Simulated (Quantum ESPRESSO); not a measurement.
# PbF2 (Fluorocronite) (Fm-3m) in Quantum ESPRESSO: notebook

One crystal, PbF2 (Fluorocronite), is run at these levels: Q2D; tasks: single point, equation of state.

All numbers are computed with Quantum ESPRESSO 7.5; they aren't measurements. Logs are shortened: lines on timing, memory, paths and dates and some standing lists are left out, and cuts for length are marked.

## (1) The crystal as given

Symmetry: Fm-3m, No. 225, cubic system. Conventional cell: a = 5.927 Å, b = 5.927 Å, c = 5.927 Å, α = 90.00°, β = 90.00°, γ = 90.00°. Pb (site symmetry m-3m) is surrounded by 8 F at 2.57 Å. F (site symmetry -43m) has 4 Pb at 2.57 Å as nearest neighbours.

## (2) Single point, Q2D, 16.31 Å³/atom

Contents of pw.in:

```
&CONTROL
  calculation = 'scf'
  prefix = 'pwscf'
  outdir = './tmp'
  pseudo_dir = './pseudo'
  tprnfor = .true.
  tstress = .true.
  disk_io = 'nowf'
/
&SYSTEM
  ibrav = 0
  nat = 3
  ntyp = 2
  ecutwfc = 84
  nbnd = 21
  input_dft = 'q2d'
  occupations = 'smearing'
  smearing = 'fd'
  degauss = 0.00367493
/
&ELECTRONS
  conv_thr = 6d-10
  electron_maxstep = 120
  mixing_beta = 0.5
/
ATOMIC_SPECIES
Pb   207.2000 Pb.upf
F     18.9984 F.upf
CELL_PARAMETERS angstrom
   0.0000000000    2.9031601670    2.9031601670
   2.9031601670    0.0000000000    2.9031601670
   2.9031601670    2.9031601670    0.0000000000
ATOMIC_POSITIONS crystal
Pb     0.0000000000    0.0000000000    0.0000000000
F      0.7500000000    0.7500000000    0.7500000000
F      0.2500000000    0.2500000000    0.2500000000
K_POINTS automatic
8 8 8 0 0 0
```

Potentials or basis: PseudoDojo 0.4.1 SR PBE standard.

Started as:

```
> OMP_NUM_THREADS=1 pw.x -in pw.in > pw.out
```

pw.out:

```text
This program is part of the open-source Quantum ESPRESSO suite
     for quantum simulation of materials; please cite
         "P. Giannozzi et al., J. Phys.:Condens. Matter 21 395502 (2009);
         "P. Giannozzi et al., J. Phys.:Condens. Matter 29 465901 (2017);
         "P. Giannozzi et al., J. Chem. Phys. 152 154105 (2020);
     in publications or presentations arising from this work. More details at

     IMPORTANT: XC functional enforced from input :
     Exchange-correlation= Q2D
                           (   1   4  19  12   0   0   0)
     Any further DFT definition will be discarded
     Please, verify this is what you really want

     Message from routine setup:
     using ibrav=0 with symmetry is DISCOURAGED, use correct ibrav instead

     G-vector sticks info
     --------------------
     sticks:   dense  smooth     PW     G-vecs:    dense   smooth      PW
     Sum        1393    1393    409                34333    34333    5329

     Using Slab Decomposition

     bravais-lattice index     =            0
     lattice parameter (alat)  =       7.7586  a.u.
     unit-cell volume          =     330.2475 (a.u.)^3
     number of atoms/cell      =            3
     number of atomic types    =            2
     number of electrons       =        28.00
     number of Kohn-Sham states=           21
     kinetic-energy cutoff     =      84.0000  Ry
     charge density cutoff     =     336.0000  Ry
     scf convergence threshold =      6.0E-10
     mixing beta               =       0.5000
     number of iterations used =            8  plain     mixing
     Exchange-correlation= Q2D
                           (   1   4  19  12   0   0   0)

     celldm(1)=   7.758627  celldm(2)=   0.000000  celldm(3)=   0.000000
     celldm(4)=   0.000000  celldm(5)=   0.000000  celldm(6)=   0.000000

     crystal axes: (cart. coord. in units of alat)
               a(1) = (   0.000000   0.707107   0.707107 )
               a(2) = (   0.707107   0.000000   0.707107 )
               a(3) = (   0.707107   0.707107   0.000000 )

     reciprocal axes: (cart. coord. in units 2 pi/alat)
               b(1) = ( -0.707107  0.707107  0.707107 )
               b(2) = (  0.707107 -0.707107  0.707107 )
               b(3) = (  0.707107  0.707107 -0.707107 )

     PseudoPot. # 1 for Pb read from file:
     Pb.upf
     Pseudo is Norm-conserving + core correction, Zval = 14.0
     Generated using ONCVPSP code by D. R. Hamann
     Using radial grid of 1678 points,  6 beta functions with:
                l(1) =   0
                l(2) =   0
                l(3) =   1
                l(4) =   1
                l(5) =   2
                l(6) =   2

     PseudoPot. # 2 for F  read from file:
     F.upf
     Pseudo is Norm-conserving + core correction, Zval =  7.0
     Generated using ONCVPSP code by D. R. Hamann
     Using radial grid of  832 points,  5 beta functions with:
                l(1) =   0
                l(2) =   0
                l(3) =   1
                l(4) =   1
                l(5) =   2

     atomic species   valence    mass     pseudopotential
     Pb               14.00   207.20000     Pb( 1.00)
     F                 7.00    18.99840     F ( 1.00)

     48 Sym. Ops., with inversion, found

   Cartesian axes

     site n.     atom                  positions (alat units)
         1        Pb     tau(   1) = (   0.0000000   0.0000000   0.0000000  )
         2        F      tau(   2) = (   1.0606602   1.0606602   1.0606602  )
         3        F      tau(   3) = (   0.3535534   0.3535534   0.3535534  )

     number of k points=    29  Fermi-Dirac smearing, width (Ry)=  0.0037
                       cart. coord. in units 2pi/alat
        k(    1) = (   0.0000000   0.0000000   0.0000000), wk =   0.0039062
        k(    2) = (   0.0883883   0.0883883  -0.0883883), wk =   0.0312500
        k(    3) = (   0.1767767   0.1767767  -0.1767767), wk =   0.0312500
        k(    4) = (   0.2651650   0.2651650  -0.2651650), wk =   0.0312500
        k(    5) = (  -0.3535534  -0.3535534   0.3535534), wk =   0.0156250
        k(    6) = (   0.1767767   0.0000000   0.0000000), wk =   0.0234375
[... 21 lines left out ...]
        k(   28) = (  -0.7071068   0.1767767  -0.0000000), wk =   0.0468750
        k(   29) = (  -0.7071068   0.3535534   0.0000000), wk =   0.0234375

     Dense  grid:    34333 G-vectors     FFT dimensions: (  45,  45,  45)

     Initial potential from superposition of free atoms

     starting charge      27.9978, renormalised to      28.0000
     Starting wfcs are   17 randomized atomic wfcs +    4 random wfcs

     Self-consistent Calculation

     iteration #  1     ecut=    84.00 Ry     beta= 0.50
     Davidson diagonalization with overlap
     ethr =  1.00E-02,  avg # of iterations =  5.3

     total energy              =    -238.36180895 Ry
     estimated scf accuracy    <       0.30988019 Ry

     iteration #  2     ecut=    84.00 Ry     beta= 0.50
     Davidson diagonalization with overlap
     ethr =  1.11E-03,  avg # of iterations =  2.3
[... 43 lines left out ...]
     total energy              =    -238.46576890 Ry
     estimated scf accuracy    <          1.9E-09 Ry

     iteration #  9     ecut=    84.00 Ry     beta= 0.50
     Davidson diagonalization with overlap
     ethr =  6.67E-12,  avg # of iterations =  2.0

     End of self-consistent calculation

          k = 0.0000 0.0000 0.0000 (  4285 PWs)   bands (ev):

   -15.5459 -14.7751  -8.2519  -8.2519  -8.2519  -8.1400  -8.1400   1.2169
     3.1046   3.1046   3.1046   3.6294   3.6294   3.6294  12.5729  12.5729
    12.5729  15.5342  20.8275  20.8275  23.4982

          k = 0.0884 0.0884-0.0884 (  4309 PWs)   bands (ev):

   -15.5087 -14.8090  -8.2427  -8.2427  -8.2080  -8.1403  -8.1403   0.8725
     2.9498   3.0630   3.0630   3.6032   3.6032   4.1399  11.8513  12.7317
    12.7317  16.6557  20.3343  20.3343  22.5944
[... 13 lines left out ...]
          k =-0.3536-0.3536 0.3536 (  4314 PWs)   bands (ev):

   -15.1881 -15.0976  -8.2179  -8.2179  -8.1121  -8.1121  -7.9663  -0.3266
     2.3657   2.8289   2.8289   3.4527   3.4527   5.9804  10.5268  13.7138
    13.7138  18.3461  19.1566  19.1566  19.9814

          k = 0.1768 0.0000 0.0000 (  4308 PWs)   bands (ev):

   -15.4969 -14.8193  -8.2341  -8.2341  -8.2029  -8.1473  -8.1351   0.7591
     2.8562   2.8562   3.2374   3.7426   3.7426   4.0738  11.6212  12.8062
    12.8062  16.8749  19.6596  20.9859  22.8936

          k = 0.2652 0.0884-0.0884 (  4298 PWs)   bands (ev):

   -15.4210 -14.8861  -8.2153  -8.2151  -8.1513  -8.1288  -8.1253   0.2661
     2.6237   2.6654   3.3404   3.5934   3.7782   4.7905  10.9838  13.0445
    13.1201  17.4215  19.7169  20.6273  22.3248
[... 19 lines left out ...]
          k =-0.0884-0.2652 0.2652 (  4295 PWs)   bands (ev):

   -15.3470 -14.9509  -8.2121  -8.2022  -8.1437  -8.1188  -8.0637  -0.0412
     2.5181   2.7456   3.0562   3.3890   3.8334   5.3461  10.8473  13.0937
    13.3589  17.8389  19.1258  20.1806  22.0838

          k = 0.0000-0.1768 0.1768 (  4323 PWs)   bands (ev):

   -15.4519 -14.8595  -8.2312  -8.2206  -8.1533  -8.1463  -8.1329   0.4701
     2.7858   2.8335   3.2319   3.3703   3.8119   4.6200  11.2803  12.9176
    12.9529  17.6609  19.5460  20.1325  23.0764

          k = 0.3536 0.0000 0.0000 (  4256 PWs)   bands (ev):

   -15.3755 -14.9230  -8.1901  -8.1901  -8.1666  -8.1233  -8.0889  -0.0570
     2.3849   2.3849   3.5760   3.9180   3.9180   4.8925  10.5322  13.3212
    13.3212  16.3681  21.0245  21.4498  21.6104

          k = 0.4419 0.0884-0.0884 (  4290 PWs)   bands (ev):

   -15.2929 -14.9912  -8.1811  -8.1726  -8.1511  -8.1147  -8.0254  -0.4337
     2.1644   2.2166   3.7503   3.7738   3.9489   5.4487  10.3856  13.3509
    13.6069  15.6214  21.1803  21.2731  22.4635
[... 7 lines left out ...]
          k =-0.0884-0.4419 0.4419 (  4300 PWs)   bands (ev):

   -15.1640 -15.1070  -8.1759  -8.1714  -8.1280  -8.0721  -8.0086  -0.6634
     2.0382   2.4127   3.0749   3.7489   4.0032   5.9872  11.2334  12.3119
    13.8717  15.7909  19.7061  21.5022  22.7588

          k = 0.0000-0.3536 0.3536 (  4291 PWs)   bands (ev):

   -15.2547 -15.0281  -8.1842  -8.1775  -8.1461  -8.0870  -8.0338  -0.4262
     2.2310   2.7345   2.8193   3.5666   4.0076   5.7453  11.0154  12.6430
    13.6803  16.7138  19.1444  21.0962  23.0118

          k = 0.5303-0.0000 0.0000 (  4296 PWs)   bands (ev):

   -15.2494 -15.0225  -8.1884  -8.1443  -8.1443  -8.1114  -7.9804  -0.7053
     1.9809   1.9809   3.9438   4.0612   4.0612   5.5881  10.0746  13.7725
    13.7725  14.5031  20.4647  22.1303  23.0783

          k =-0.0884-0.6187 0.6187 (  4287 PWs)   bands (ev):

   -15.1990 -15.0632  -8.1910  -8.1361  -8.1144  -8.1101  -7.9612  -0.8689
     1.8705   1.9328   3.9083   4.0571   4.0661   5.8560  10.3289  13.2300
    13.9098  14.3990  20.5305  21.9035  22.7992

          k = 0.0000-0.5303 0.5303 (  4300 PWs)   bands (ev):

   -15.1543 -15.1072  -8.1814  -8.1414  -8.1230  -8.0698  -7.9930  -0.8543
     1.8760   2.0921   3.5157   3.9456   4.0985   6.0006  11.0792  12.3145
    13.9523  14.8327  20.8175  21.3831  22.4172

          k =-0.7071 0.0000 0.0000 (  4264 PWs)   bands (ev):

   -15.1957 -15.0626  -8.1982  -8.1249  -8.1249  -8.1065  -7.9370  -0.9475
     1.8250   1.8250   4.1060   4.1176   4.1176   5.8557  10.0697  13.6431
    13.9418  13.9418  20.0128  22.5669  23.0041

          k = 0.3536 0.1768 0.0000 (  4277 PWs)   bands (ev):

   -15.3406 -14.9541  -8.1951  -8.1888  -8.1544  -8.1166  -8.0656  -0.1508
     2.3365   2.5393   3.3960   3.5349   3.9442   5.2823  10.7054  13.1245
    13.3932  16.7682  20.1448  20.9306  22.1113

          k =-0.2652-0.4419 0.6187 (  4299 PWs)   bands (ev):

   -15.2393 -15.0404  -8.1813  -8.1799  -8.1360  -8.0980  -8.0135  -0.4975
     2.0830   2.5788   3.0743   3.7055   3.9523   5.7897  10.8316  12.8884
    13.6470  16.2230  19.6812  21.6304  22.2963
[... 13 lines left out ...]
          k =-0.0884-0.4419 0.6187 (  4289 PWs)   bands (ev):

   -15.1603 -15.1028  -8.1776  -8.1435  -8.1217  -8.0715  -8.0029  -0.8215
     1.7441   2.4153   3.2311   3.9926   4.0975   5.9977  11.1733  12.4375
    13.4553  15.3147  20.1910  21.7142  22.6501

          k = 0.0000-0.3536 0.5303 (  4288 PWs)   bands (ev):

   -15.1667 -15.1002  -8.1729  -8.1498  -8.1353  -8.0516  -8.0274  -0.7441
     1.8151   2.7270   2.8540   3.8935   4.0885   5.9877  11.4415  12.1267
    13.5849  15.6473  19.6946  22.3868  22.4909

          k =-0.7071 0.1768-0.0000 (  4282 PWs)   bands (ev):

   -15.1764 -15.0823  -8.1881  -8.1249  -8.1155  -8.0998  -7.9671  -0.9159
     1.7172   2.0980   3.6858   4.0563   4.1675   5.9528  10.6270  13.1680
    13.2592  14.7845  20.7762  21.2815  22.5768

          k =-0.7071 0.3536 0.0000 (  4284 PWs)   bands (ev):

   -15.1296 -15.1296  -8.1743  -8.1281  -8.1248  -8.0360  -8.0360  -0.8825
     1.6115   2.8206   2.8206   4.0335   4.1904   6.0459  11.8943  11.8943
    12.9731  15.4790  19.9744  22.0783  22.0783

     the Fermi energy is     8.9817 ev

!    total energy              =    -238.46576890 Ry
     estimated scf accuracy    <          2.0E-10 Ry
     smearing contrib. (-TS)   =      -0.00000000 Ry
     internal energy E=F+TS    =    -238.46576890 Ry

     The total energy is F=E-TS. E is the sum of the following terms:
     one-electron contribution =     -72.21654743 Ry
     hartree contribution      =      55.94276548 Ry
     xc contribution           =     -60.95931295 Ry
     ewald contribution        =    -161.23267401 Ry

     convergence has been achieved in   9 iterations

     Forces acting on atoms (cartesian axes, Ry/au):

     atom    1 type  1   force =    -0.00000000   -0.00000000    0.00000000
     atom    2 type  2   force =    -0.00000000   -0.00000000   -0.00000000
     atom    3 type  2   force =     0.00000000    0.00000000    0.00000000

     Total force =     0.000000     Total SCF correction =     0.000000

     Computing stress (Cartesian axis) and pressure

          total   stress  (Ry/bohr**3)                   (kbar)     P=        0.31
   0.00000209  -0.00000000  -0.00000000            0.31       -0.00       -0.00
  -0.00000000   0.00000209   0.00000000           -0.00        0.31        0.00
  -0.00000000   0.00000000   0.00000209           -0.00        0.00        0.31

=------------------------------------------------------------------------------=
   JOB DONE.
=------------------------------------------------------------------------------=
```

It took 87 s on 1 thread of Arm Neoverse N1, shared host; peak memory 0.1 GiB.

What came out:

```
Free energy            : -3244.4921 eV
Pressure               : 0.0 GPa
Band gap on the k mesh : 4.02 eV, indirect (least direct gap 4.21 eV)
```

Caveat: the potentials were made for another functional, which shifts forces and pressure; spin-orbit coupling is left out, which as a rule narrows the gap of such compounds by several tenths of an eV.

## (3) Single point, Q2D, 16.66 Å³/atom

Changes to pw.in since step 2:

```diff
@@ -29,5 +29,5 @@
 CELL_PARAMETERS angstrom
-   0.0000000000    2.9031601670    2.9031601670
-   2.9031601670    0.0000000000    2.9031601670
-   2.9031601670    2.9031601670    0.0000000000
+   0.0000000000    2.9236056305    2.9236056305
+   2.9236056305    0.0000000000    2.9236056305
+   2.9236056305    2.9236056305    0.0000000000
 ATOMIC_POSITIONS crystal
```

Potentials or basis: PseudoDojo 0.4.1 SR PBE standard.

Started as:

```
> OMP_NUM_THREADS=1 pw.x -in pw.in > pw.out
```

Run time: 88 s. Hardware: 1 thread of Arm Neoverse N1, shared host; peak memory 0.1 GiB.

Results (log left out):

| Item | Value |
| --- | --- |
| Free energy | -3244.4861 eV |
| Pressure | -1.9 GPa |
| Band gap on the k mesh | 4.03 eV, indirect (least direct gap 4.22 eV) |

Caveat: the potentials were made for another functional, which shifts forces and pressure; spin-orbit coupling is left out, which as a rule narrows the gap of such compounds by several tenths of an eV.

## (4) Single point, Q2D, 17.01 Å³/atom

Changes to pw.in since step 3:

```diff
@@ -29,5 +29,5 @@
 CELL_PARAMETERS angstrom
-   0.0000000000    2.9236056305    2.9236056305
-   2.9236056305    0.0000000000    2.9236056305
-   2.9236056305    2.9236056305    0.0000000000
+   0.0000000000    2.9437690651    2.9437690651
+   2.9437690651    0.0000000000    2.9437690651
+   2.9437690651    2.9437690651    0.0000000000
 ATOMIC_POSITIONS crystal
```

Started as:

```
> OMP_NUM_THREADS=1 pw.x -in pw.in > pw.out
```

Wall time 87 s (1 thread of Arm Neoverse N1, shared host); peak memory 0.1 GiB.

It converged, with:

```yaml
Free_energy: -3244.4686 eV
Pressure: -3.5 GPa
Band_gap_on_the_k_mesh: 4.03 eV, indirect (least direct gap 4.22 eV)
```

Caveat: the potentials were made for another functional, which shifts forces and pressure; spin-orbit coupling is left out, which as a rule narrows the gap of such compounds by several tenths of an eV.

## (5) Single point, Q2D, 17.35 Å³/atom

Changes to pw.in since step 4:

```diff
@@ -29,5 +29,5 @@
 CELL_PARAMETERS angstrom
-   0.0000000000    2.9437690651    2.9437690651
-   2.9437690651    0.0000000000    2.9437690651
-   2.9437690651    2.9437690651    0.0000000000
+   0.0000000000    2.9636600000    2.9636600000
+   2.9636600000    0.0000000000    2.9636600000
+   2.9636600000    2.9636600000    0.0000000000
 ATOMIC_POSITIONS crystal
```

Started as:

```
> OMP_NUM_THREADS=1 pw.x -in pw.in > pw.out
```

Run time: 72 s. Hardware: 1 thread of Arm Neoverse N1, shared host; peak memory 0.1 GiB.

Results (log left out):

| Quantity | Value |
| --- | --- |
| Free energy | -3244.4408 eV |
| Pressure | -5.0 GPa |
| Band gap on the k mesh | 4.04 eV, indirect (least direct gap 4.22 eV) |

Caveat: the potentials were made for another functional, which shifts forces and pressure; spin-orbit coupling is left out, which as a rule narrows the gap of such compounds by several tenths of an eV.

## (6) Single point, Q2D, 17.70 Å³/atom

Changes to pw.in since step 5:

```diff
@@ -29,5 +29,5 @@
 CELL_PARAMETERS angstrom
-   0.0000000000    2.9636600000    2.9636600000
-   2.9636600000    0.0000000000    2.9636600000
-   2.9636600000    2.9636600000    0.0000000000
+   0.0000000000    2.9832874594    2.9832874594
+   2.9832874594    0.0000000000    2.9832874594
+   2.9832874594    2.9832874594    0.0000000000
 ATOMIC_POSITIONS crystal
```

Potentials or basis: PseudoDojo 0.4.1 SR PBE standard.

Started as:

```
> OMP_NUM_THREADS=1 pw.x -in pw.in > pw.out
```

It took 74 s on 1 thread of Arm Neoverse N1, shared host; peak memory 0.11 GiB.

Results (log left out):

| Quantity | Value |
| --- | --- |
| Free energy | -3244.4039 eV |
| Pressure | -6.3 GPa |
| Band gap on the k mesh | 4.04 eV, indirect (least direct gap 4.22 eV) |

Caveat: the potentials were made for another functional, which shifts forces and pressure; spin-orbit coupling is left out, which as a rule narrows the gap of such compounds by several tenths of an eV.

## (7) Single point, Q2D, 18.05 Å³/atom

Changes to pw.in since step 6:

```diff
@@ -29,5 +29,5 @@
 CELL_PARAMETERS angstrom
-   0.0000000000    2.9832874594    2.9832874594
-   2.9832874594    0.0000000000    2.9832874594
-   2.9832874594    2.9832874594    0.0000000000
+   0.0000000000    3.0026599987    3.0026599987
+   3.0026599987    0.0000000000    3.0026599987
+   3.0026599987    3.0026599987    0.0000000000
 ATOMIC_POSITIONS crystal
```

Started as:

```
> OMP_NUM_THREADS=1 pw.x -in pw.in > pw.out
```

Run time: 74 s. Hardware: 1 thread of Arm Neoverse N1, shared host; peak memory 0.11 GiB.

The run converged. Its results:

```yaml
Free_energy: -3244.3589 eV
Pressure: -7.5 GPa
Band_gap_on_the_k_mesh: 4.03 eV, indirect (least direct gap 4.21 eV)
```

Caveat: the potentials were made for another functional, which shifts forces and pressure; spin-orbit coupling is left out, which as a rule narrows the gap of such compounds by several tenths of an eV.

## (8) Single point, Q2D, 18.39 Å³/atom

Changes to pw.in since step 7:

```diff
@@ -29,5 +29,5 @@
 CELL_PARAMETERS angstrom
-   0.0000000000    3.0026599987    3.0026599987
-   3.0026599987    0.0000000000    3.0026599987
-   3.0026599987    3.0026599987    0.0000000000
+   0.0000000000    3.0217857373    3.0217857373
+   3.0217857373    0.0000000000    3.0217857373
+   3.0217857373    3.0217857373    0.0000000000
 ATOMIC_POSITIONS crystal
```

Started as:

```
> OMP_NUM_THREADS=1 pw.x -in pw.in > pw.out
```

It took 75 s on 1 thread of Arm Neoverse N1, shared host; peak memory 0.12 GiB.

Results (log left out):

| Property | Result |
| --- | --- |
| Free energy | -3244.3067 eV |
| Pressure | -8.5 GPa |
| Band gap on the k mesh | 4.02 eV, indirect (least direct gap 4.20 eV) |

Caveat: the potentials were made for another functional, which shifts forces and pressure; spin-orbit coupling is left out, which as a rule narrows the gap of such compounds by several tenths of an eV.

## (9) Equation of state, Q2D

Potentials or basis: PseudoDojo 0.4.1 SR PBE standard.

No new run: the results of the series are fitted here.

What came out:

```yaml
Equilibrium_volume: "16.32 Å³/atom (rough: see the caveat)"
Bulk_modulus: 94 GPa (rough)
```

Energy against volume, from the lowest point:
| volume (Å³/atom) | energy (meV/atom) |
| --- | --- |
| 16.313 | 0.00 |
| 16.660 | 1.98 |
| 17.007 | 7.83 |
| 17.354 | 17.10 |
| 17.701 | 29.40 |
| 18.048 | 44.41 |
| 18.395 | 61.80 |

Caveat: the potentials were made for another functional, which shifts forces and pressure; the minimum lies near or beyond the end of the volumes run. The run has no spin-orbit coupling, so splittings on Pb are missing.
